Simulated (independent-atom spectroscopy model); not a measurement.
Microprobe k-ratios of Cs₂ZrCl₆

Material: Cs₂ZrCl₆, density 3.338 g/cm³ (from a cell in the Crystallography Open Database). Simulated microprobe data: single-scattering Monte Carlo (8000 tracks, Dirac elastic cross sections, Joy-Luo stopping), k-ratios against notional pure-element standards, absorption on the way out, no fluorescence or Coster-Kronig feeding. H to Be give no line.

Input settings:

```yaml
task: "epma"
elements: ["Cs", "Zr", "Cl"]
counts: [2, 1, 6]
density: 3.338   # g/cm^3
beam_energy: 15.0   # keV
take_off_angle: 40   # deg
```

Beam 15 keV at normal incidence, take-off angle 40°.

```csv
line,mass share (%),k-ratio,k / mass fraction,escaping fraction,mean depth (nm)
Cs Lα,46.7,0.399,0.86,0.90,440
Zr Lα,16.0,0.137,0.86,0.73,510
Cl Kα,37.3,0.346,0.93,0.78,500
```

Run: 0.62 s of CPU time on 1 thread of Intel(R) Xeon(R) Processor @ 2.60GHz (shared host), peak memory 0.87 GiB. The time includes the standards where they had not yet been cached.
